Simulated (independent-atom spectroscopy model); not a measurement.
**Microprobe k-ratios of SnBr₂**

Material: SnBr₂, density 4.653 g/cm³ (from a DFT-relaxed cell). Simulated microprobe data: single-scattering Monte Carlo (8000 tracks, Dirac elastic cross sections, Joy-Luo stopping), k-ratios against notional pure-element standards, absorption on the way out, no fluorescence or Coster-Kronig feeding. H to Be give no line.

Input settings:

```yaml
task: "epma"
elements: ["Sn", "Br"]
counts: [1, 2]
density: 4.653   # g/cm^3
beam_energy: 10.0   # keV
take_off_angle: 40   # deg
```

Beam 10 keV at normal incidence, take-off angle 40°.

| line | mass share (%) | k-ratio | k / mass fraction | escaping fraction | mean depth (nm) |
| --- | --- | --- | --- | --- | --- |
| Sn Lα | 42.6 | 0.395 | 0.93 | 0.93 | 160 |
| Br Lα | 57.4 | 0.522 | 0.91 | 0.76 | 190 |

Run: 2.4 s of CPU time on 1 thread of Intel(R) Xeon(R) Processor @ 2.60GHz (shared host), peak memory 0.87 GiB. The time includes the standards where they had not yet been cached.
